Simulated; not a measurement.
Runs of the program on GdSi2Rh2. The structure is tetragonal, space group I4/mmm (No. 139). The conventional cell has a = 4.054 Å, b = 4.054 Å, c = 10.013 Å, α = 90.00°, β = 90.00°, γ = 90.00°. Gd (site symmetry 4/mmm) has 8 Si at 3.12 Å and 8 Rh at 3.22 Å as nearest neighbours. Rh (site symmetry -4m2) has 4 Si at 2.39 Å as nearest neighbours. Around Si (site symmetry 4mm) lie 4 Rh at 2.39 Å and 1 Si at 2.47 Å. The cell is a database's computed one.

| spin | gap on the mesh (eV) | pressure (GPa) | moment (μB) | largest force (eV/Å) |
| --- | --- | --- | --- | --- |
| collinear, ferromagnetic start | none | -3.2 | 7.12 | 0.05 |
| collinear, antiferromagnetic start | none | -3.2 | 7.12 | 0.05 |
| collinear, ferrimagnetic start | none | -3.2 | 7.12 | 0.05 |
| off | none | -3.8 | - | (a) |

Alike in all rows: task single point; level PBEsol; potentials or basis built-in PAW; cell as given; k mesh 9 × 9 × 9; cutoff (eV) 420; smearing fermi-dirac 0.05 eV.

Task: Fill in the values left out.

Result: (a) 0.16.

Caveats: without U or exact exchange the f levels are misplaced, which can close gaps and shift moments and volumes; the PAW data sets come from PBE, with cores solved anew for the run's functional, which leaves a small shift of forces and pressure; spin-orbit coupling is left out, which moves the levels of the heavy elements (some runs).

A k mesh can miss the band edges, and the runs leave out spin-orbit coupling on Gd, Rh.

A gap of «none» marks a metal or a gap under the smearing width.

Time and hardware: 4 timed runs behind this (PBEsol single point; inputs of 5 atoms) needed 15 to 54 s of wall time each, on 2 threads of Arm Neoverse V1. Launch command: `dft run input.yaml --threads 2 --pin off --max-ram 5632MiB --backend cpu --events-out ev --progress --plain --runs-dir out`. The hosts were shared with other jobs. The program was a development build.
